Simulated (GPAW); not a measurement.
Al2O3:

```xyz
5
Lattice="2.8843 0.0000 0.0000 -1.4422 2.4979 0.0000 0.0000 0.0000 9.3368" Properties=species:S:1:pos:R:3 pbc="T T T"
Al    0.0000    0.0000    7.9363
Al    0.0000    0.0000    1.4004
O     0.0000    1.6653    7.2610
O     1.4422    0.8326    0.0000
O     0.0000    1.6653    2.0757
```

Measurements of this composition are mostly on another form, of space group No. 167.

```yaml
Program: GPAW 26.7.0
Task: relaxation of cell and atoms
Functional: PBE
Dispersion: D4
Potentials_or_basis: GPAW PAW data sets (gpaw-data 1.2.1)
Cutoff: 800 eV
Basis: pw
k_mesh: 8 × 8 × 3
Occupations: fermi-dirac, width 0.05 eV
Spin: no spin polarisation
```

At the start: pressure -0.5 GPa; volume 13.45 Å³/atom.

Where does the relaxation end?

Over 25 steps the energy falls by 19.0 meV/atom and the volume is 10.42 Å³/atom (-22.5 %); space group P-6m2 (No. 187, to 0.05 Å).

The path:
```tsv
step	energy change (eV)	largest force (eV/Å)	pressure (GPa)	volume (Å³)
1	0.0000	0.2366	-0.55	67.27
2	-0.0017	0.0935	-0.67	67.24
3	-0.0022	0.0175	-0.69	67.18
4	-0.0023	0.0389	-0.61	67.13
5	-0.0027	0.0658	-0.20	66.90
6	-0.0028	0.0443	-0.01	66.80
7	-0.0028	0.0319	0.09	66.75
8	-0.0029	0.0408	0.12	66.70
9	-0.0030	0.0459	0.13	66.60
10	-0.0032	0.0695	0.06	66.46
11	-0.0035	0.0683	-0.10	66.25
12	-0.0040	0.0628	-0.31	65.97
13	-0.0047	0.1385	-0.60	65.46
14	-0.0070	0.2689	-1.10	64.11
15	-0.0125	0.4479	-1.78	61.56
16	-0.0241	0.5389	-2.17	59.11
17	-0.0425	0.5655	-2.31	56.77
18	-0.0630	0.5636	-2.20	54.52
19	-0.0757	0.5661	-1.79	52.37
20	-0.0793	0.5087	-1.56	51.76
21	-0.0865	0.3292	-1.37	51.86
22	-0.0913	0.1322	-0.85	52.05
23	-0.0937	0.1279	-0.34	52.10
24	-0.0949	0.0550	0.01	52.12
25	-0.0950	0.0092	0.02	52.10
```

Final structure:
```
Al O
1.0
     2.87556    0.00036    0.00000
    -1.43747    2.49048    0.00000
     0.00000    0.00000    7.27498
Al O
2 3
Direct
  0.99993 0.00007 0.80854
  0.99993 0.00007 0.19146
  0.33333 0.66667 0.71431
  0.66684 0.33316 0.00000
  0.33333 0.66667 0.28569
```

Caveat: the real-space grid changes only in steps as the cell moves; the volume moved by over 15 % at a fixed basis, so the end points are rough.

Cost: the PBE+D4 cell relaxation behind this (5 atoms in its input) took 21 min on one thread of Arm Neoverse V2. The host was shared, so the time is rough.
